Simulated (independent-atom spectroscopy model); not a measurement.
Electron backscattering and penetration of SbPbClO₂

Material: SbPbClO₂, density 7.045 g/cm³ (from a cell in the Crystallography Open Database). Monte Carlo simulation with 6000 electron tracks, free-atom Dirac elastic cross sections and the Joy-Luo stopping power; no straggling, secondaries or channelling.

Input settings:

```yaml
task: "sem"
elements: ["Sb", "Pb", "Cl", "O"]
counts: [1, 1, 1, 2]
density: 7.045   # g/cm^3
beam_energy: [3, 7, 30]   # keV
tilt: 0   # deg
```

Beam tilt 0° from the normal.

| beam (keV) | backscatter coefficient | mean exit energy / beam energy | depth holding 99 % of tracks (nm) | median deposition depth (nm) | radius holding 90 % of exits (nm) |
| --- | --- | --- | --- | --- | --- |
| 3 | 0.37 | 0.72 | 83 | 24 | 37 |
| 7 | 0.38 | 0.73 | 270 | 79 | 130 |
| 30 | 0.41 | 0.74 | 2700 | 770 | 1400 |

Run: 1.3 s of CPU time on 1 thread of Intel(R) Xeon(R) Processor @ 2.60GHz (shared host), peak memory 0.87 GiB.
